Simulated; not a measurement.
**Fe2P2O7, relaxation**

The command:

```bash
dft run input.yaml --threads 2 --pin off --max-ram 4096MiB --backend cpu --events-out ev --progress --plain --runs-dir out
```

The input file (plane waves):

```yaml
crystal:
  lattice:
    - [3.13034363, 4.20920145, 0.0]
    - [3.49642707, -4.20920145, 0.0]
    - [1.06959052, 0.0801936, -4.35384721]
  atoms:
    - { symbol: Fe, position: [0.3197, 0.6995, 0.517], spin: 4.0 }
    - { symbol: Fe, position: [0.6803, 0.3005, 0.483], spin: -4.0 }
    - { symbol: P, position: [0.7878, 0.789, 0.9101], spin: 0.0 }
    - { symbol: P, position: [0.2122, 0.211, 0.0899], spin: 0.0 }
    - { symbol: O, position: [0.0, 0.0, 0.0], spin: 0.0 }
    - { symbol: O, position: [0.3795, 0.3701, 0.7852], spin: 0.0 }
    - { symbol: O, position: [0.6205, 0.6299, 0.2148], spin: 0.0 }
    - { symbol: O, position: [0.9379, 0.6405, 0.7259], spin: 0.0 }
    - { symbol: O, position: [0.0621, 0.3595, 0.2741], spin: 0.0 }
    - { symbol: O, position: [0.6272, 0.9218, 0.7218], spin: 0.0 }
    - { symbol: O, position: [0.3728, 0.0782, 0.2782], spin: 0.0 }
kpoints:
  mp_grid: { grid: [4, 4, 4], shift: [0.5, 0.5, 0.5] }
magnetization:
  spin_polarized: true
scf:
  occupations: { method: fermi_dirac }
  lower_state_search: "off"
hamiltonian:
  pseudopotentials: { kind: paw }
  xc: pbe
  hubbard:
    projectors: all-electron-ortho-atomic
    sites: [{ species: Fe, l: d, u_eff: 6.94 }]
basis:
  ecutwfc: 420
  fft_grid_basis: typed
relax:
  max_steps: 80
  cell: { p_target: 0.0 }
  f_tol: 0.03
output:
  forces: true
  stress: true
  eigenvalues: true
  populations: true
  elf: true
  write_potential: true
  volumetric_format: npy
  dos:
    e_range: [-12, 8]
    de: 0.05
    projected: { site_lists: { Fe: [Fe], O: [O], P: [P] } }
  write_density: true
  bader: false
checkpoint:
  read: saved_state
```

Origin of the cell: a database entry, scaled a little.

The smearing width isn't typed, so it takes its default of 0.1 eV.

The saved state is a converged single point of the same cell, with its larger moments on Fe1 up, Fe2 down.

Steps («new basis» is an SCF on plane waves selected anew at the same cell):

```csv
step,ΔF (meV/atom),max force component (eV/Å),P (GPa),volume (Å³),SCF iterations,step was
1,0.0,1.190,12.60,121.44,11,accepted
2,-19.8,0.709,5.31,126.49,16,accepted
3,-25.2,0.131,0.46,129.25,10,accepted
4,-25.4,0.028,-0.05,129.41,11,accepted
5,-25.5,0.018,-0.10,129.35,14,accepted
6,-25.6,0.010,-0.02,129.25,10,accepted
7,-25.6,0.004,0.00,129.25,11,accepted
8,-29.8,0.003,0.61,129.25,19,new basis
9,-29.8,0.093,0.43,129.77,11,accepted
10,-29.4,0.054,-0.26,130.74,12,accepted
11,-29.6,0.031,-0.06,130.53,13,accepted
12,-29.5,0.049,0.02,130.62,16,rejected
13,-29.6,0.006,0.01,130.56,22,accepted
14,-29.6,0.010,0.02,130.69,19,accepted
15,-30.2,0.010,0.06,130.69,11,new basis
16,-30.1,0.018,-0.01,130.95,18,rejected
17,-30.2,0.009,0.01,130.82,20,accepted
18,-30.1,0.021,0.05,131.14,33,accepted
19,-30.0,0.015,-0.02,131.26,6,accepted
20,-30.1,0.005,0.00,131.15,14,accepted
21,-30.3,0.005,0.01,131.15,16,new basis
```

The starting structure.

Space group P-1 (No. 2); the run's cell has a = 5.246 Å, b = 5.472 Å, c = 4.484 Å, α = 82.03°, β = 80.98°, γ = 103.65°. Shortest distances: O–P 1.50 Å, Fe–O 2.00 Å, O–O 2.44 Å, P–P 3.10 Å, Fe–Fe 3.21 Å, Fe–P 3.23 Å.

After:

Space group P-1 (No. 2); the run's cell has a = 5.310 Å, b = 5.702 Å, c = 4.605 Å, α = 81.05°, β = 80.49°, γ = 103.19°. Shortest distances: O–P 1.53 Å, Fe–O 2.03 Å, O–O 2.49 Å, P–P 3.20 Å, Fe–P 3.25 Å, Fe–Fe 3.30 Å.

```
CELL_PARAMETERS angstrom
3.17057 4.25899 -0.02911
3.67615 -4.35923 -0.03459
1.14573 0.06485 -4.45972
ATOMIC_POSITIONS crystal
Fe 0.32733 0.70530 0.52380
Fe 0.67267 0.29470 0.47620
P 0.78892 0.79021 0.90989
P 0.21108 0.20979 0.09011
O 0.00000 0.00000 0.00000
O 0.37961 0.36773 0.78866
O 0.62039 0.63227 0.21134
O 0.94281 0.64535 0.72922
O 0.05719 0.35465 0.27078
O 0.62501 0.91984 0.72503
O 0.37499 0.08016 0.27497
```

* Free energy lowered by: 30.3 meV/atom
* Volume change: 7.99 %
* Final pressure: 0.01 GPa
* Relaxation steps listed: 21
* Gap on the mesh: 4.84 eV
* Site moments at the end (small spheres, which read low): Fe1 +3.4, Fe2 -3.4 μB
* Total moment: 0.00 μB

Caveats: the magnetic state was chosen at the start cell and may not be the lowest after relaxing.

The run took 25 min on 2 threads of Arm Neoverse V2, with other jobs on the host, peak memory 0.74 GiB, from a saved density.
